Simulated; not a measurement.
Method: DFT PBE, scalar-relativistic, plane waves, PAW. Settings: cutoff 420 eV, Γ-centred meshes spaced at most about 0.3 Å⁻¹, and about 0.25 Å⁻¹ or finer for metals (2π included), Gaussian smearing. No spin polarisation.

Each guess is relaxed in cell and atoms at zero pressure, on a coarse mesh first where it starts far from rest and then on a converged one. The steps can't lower the symmetry of the start, but it can rise. Energies are static (0 K, no zero-point motion).

Two unrelaxed guesses for SnCl₂:

A.

```cif
data_structure
_symmetry_space_group_name_H-M 'P-6m2'
_symmetry_Int_Tables_number 187
_cell_length_a 5.4104
_cell_length_b 5.4104
_cell_length_c 7.9762
_cell_angle_alpha 90.000
_cell_angle_beta 90.000
_cell_angle_gamma 120.000
_cell_volume 202.21
loop_
_atom_site_label
_atom_site_type_symbol
_atom_site_symmetry_multiplicity
_atom_site_Wyckoff_symbol
_atom_site_fract_x
_atom_site_fract_y
_atom_site_fract_z
_atom_site_occupancy
Sn1 Sn 1 b 0.00000 0.00000 0.50000 1
Sn2 Sn 1 a 0.00000 0.00000 0.00000 1
Cl1 Cl 3 j 0.77829 0.22171 0.00000 1
Cl2 Cl 1 c 0.33333 0.66667 0.00000 1
```

B.

```cif
data_structure
_symmetry_space_group_name_H-M 'P6mm'
_symmetry_Int_Tables_number 183
_cell_length_a 5.5737
_cell_length_b 5.5737
_cell_length_c 3.7424
_cell_angle_alpha 90.000
_cell_angle_beta 90.000
_cell_angle_gamma 120.000
_cell_volume 100.68
loop_
_atom_site_label
_atom_site_type_symbol
_atom_site_symmetry_multiplicity
_atom_site_Wyckoff_symbol
_atom_site_fract_x
_atom_site_fract_y
_atom_site_fract_z
_atom_site_occupancy
Sn1 Sn 1 a 0.00000 0.00000 0.88994 1
Cl1 Cl 2 b 0.33333 0.66667 0.39894 1
```

Question: Where do they end, and which end is lower?

Answer: B ends lower, by 0.42 eV/atom. A: P-6m2 at 33.7 Å³/atom → P-6m2 at 49.4 Å³/atom; B: P6mm at 33.6 Å³/atom → P6mm at 55.0 Å³/atom. Counting Cl atoms around Sn (those within 1.25 times the shortest such distance or 1.15 times the sum of covalent radii, 1.27 where that leaves under three; the shortest distance is added where it exceeds 1.18 times the sum of covalent radii; a slash parts the counts of unlike sites), the end of A has Sn 3/6 from 3.8 Å and the end of B has Sn 6 from 3.0 Å. End of A. Conventional cell: a = 7.617 Å, c = 5.897 Å. Sn on its first site is surrounded by 2 Sn at 2.95 Å and 6 Cl at 3.80 Å; Sn on its second site is surrounded by 3 Cl at 2.39 Å, 2 Sn at 2.95 Å and 3 Cl at 4.40 Å; around Cl on a site of symmetry mm2 lie 1 Sn at 2.39 Å, 2 Cl at 3.47 Å, 2 Sn at 3.80 Å and 2 Cl at 3.81 Å; 1 more site not described. End of B. Conventional cell: a = 5.192 Å, c = 7.063 Å. Sn has 6 Cl at 3.00 Å; Cl is surrounded by 3 Cl at 3.00 Å and 3 Sn at 3.00 Å.

Ends held by symmetry can be saddle points. Neither end is the lowest form computed: that has space group Pnma (No. 62), is reached from a cell as deposited in COD and lies 0.49 eV/atom below the better end. No dispersion correction is applied, so the spacing and binding between layers, chains or molecules are poorly described (P-6m2, P6mm), and this can change margins and order among such cells. Some structure types and database cells were kept out of the candidates from the start, so a known form may be missing.
